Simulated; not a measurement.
A run of the program is set up as follows.

Contents of input.yaml:

```yaml
crystal:
  lattice:
    - [0.0, 2.861, 2.861]
    - [2.861, 0.0, 2.861]
    - [2.861, 2.861, 0.0]
  atoms:
    - { symbol: Mn, position: [0.75, 0.75, 0.75], spin: 4.0 }
    - { symbol: Mn, position: [0.25, 0.25, 0.25], spin: 4.0 }
    - { symbol: Mn, position: [0.5, 0.5, 0.5], spin: 4.0 }
    - { symbol: Si, position: [0.0, 0.0, 0.0] }
hamiltonian:
  xc: pbe
  pseudopotentials: { kind: paw }
magnetization:
  spin_polarized: true
kpoints:
  mp_grid: { grid: [8, 8, 8] }
scf:
  occupations: { method: fermi_dirac, width: 0.05 }
output:
  forces: true
  stress: true
  eigenvalues: true
```

Potentials or basis: built-in PAW.

Command:

```bash
$ dft run input.yaml --threads 2 --pin off --max-ram 5120MiB --backend cpu --events-out ev --progress --plain --runs-dir out
```

(1) Predict the site moments.

(2) Predict the pressure.

(3) What does it give for the absolute moment?

(4) Predict the net moment.

## Answers

(1) Mn -0.84, +2.59; Si +0.04 μB.

(2) -8.1 GPa.

(3) 4.57 μB per cell.

(4) 1.01 μB per cell.

Caveat: the starting moments weren't kept.
